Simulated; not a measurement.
## NaH₄ClO₂: field gradients at two levels of theory

Cell: a computed structure from the Materials Project (it need not be an observed phase).

```xyz
32
Lattice="6.4617 0.0000 0.0000 0.0000 10.1851 0.0000 -2.7698 0.0000 5.9948" Properties=species:S:1:pos:R:3 pbc="T T T"
Na   -1.0800    8.4717    2.7254
Na    6.1568    3.3792    0.2720
Na    4.7719    1.7134    3.2694
Na   -2.4649    6.8060    5.7228
H     4.4008    6.0139    1.3276
H     0.6760    0.9213    1.6698
H    -0.7089    4.1712    4.6672
H     3.0159    9.2638    4.3250
H     3.9397    7.1512    0.3865
H     1.1371    2.0586    2.6109
H    -0.2478    3.0340    5.6083
H     2.5548    8.1265    3.3839
H     1.7758    4.8513    1.4903
H     3.3010    9.9439    1.5071
H     1.9161    5.3338    4.5045
H     0.3909    0.2412    4.4877
H     0.5794    5.4919    2.2889
H     4.4974    0.3993    0.7085
H     3.1125    4.6932    3.7059
H    -0.8055    9.7858    5.2863
Cl    1.3272    9.0177    1.2535
Cl    3.7496    3.9251    1.7439
Cl    2.3647    1.1674    4.7413
Cl   -0.0577    6.2600    4.2509
O     4.6374    6.9296    1.0367
O     0.4395    1.8370    1.9607
O    -0.9455    3.2555    4.9581
O     3.2524    8.3481    4.0341
O     0.8506    5.1828    1.3909
O     4.2262    0.0902    1.6065
O     2.8413    5.0023    4.6039
O    -0.5343   10.0949    4.3883
```

Sites (sets of like atoms) are named by element and the number of their first atom in this list.

First run. Computed with an electronic-structure code: DFT, PBE, plane waves and PAW, scalar-relativistic, 420 eV cutoff, Γ-centred 4×3×4 k-points, Fermi–Dirac smearing 0.02 eV.

| site | atom | V_zz (10²¹ V/m²) | η |
| --- | --- | --- | --- |
| Na | 1 | -0.67 | 0.56 |
| H5 | 5 | 3.43 | 0.13 |
| H9 | 9 | 3.91 | 0.12 |
| H13 | 13 | 3.48 | 0.13 |
| H17 | 17 | 3.48 | 0.13 |
| Cl | 21 | 1.74 | 0.52 |
| O25 | 25 | -14.66 | 0.78 |
| O29 | 29 | -13.92 | 0.81 |

Second run. The same atoms and settings, except that the functional is r2SCAN and the cutoff is 500 eV.

Question: Given the first result, estimate the second.

Answer: 

| site | atom | V_zz | η | change of V_zz |
| --- | --- | --- | --- | --- |
| Na | 1 | -0.68 | 0.57 | -0.01 |
| H5 | 5 | 3.34 | 0.13 | -0.09 |
| H9 | 9 | 3.82 | 0.12 | -0.09 |
| H13 | 13 | 3.39 | 0.13 | -0.09 |
| H17 | 17 | 3.39 | 0.14 | -0.09 |
| Cl | 21 | 1.53 | 0.55 | -0.21 |
| O25 | 25 | -15.03 | 0.77 | -0.37 |
| O29 | 29 | -14.30 | 0.81 | -0.38 |

The largest change of V_zz is on O29, from -13.92 to -14.30. In per cent, |V_zz| changes by +2 on Na, -3 to -2 on H, -12 on Cl, +3 on O (all sites that start above 0.5).

The lattice is static: at room temperature water may turn and average the couplings of its hydrogen.
For the second run: The largest force is 0.5 eV/Å, so the atoms aren't at the calculated equilibrium and relaxing them would move these values.

Timing: of two timed runs behind this (inputs of 32 atoms), the shorter took 92 s of wall time and the longer 2.8 min, on one thread of Arm Neoverse V1. Launch command: `dft run input.yaml --threads 1 --pin off --max-ram 2560MiB --backend cpu --events-out ev --progress --plain --runs-dir out`. The hosts were shared with other jobs. The program was a development build.
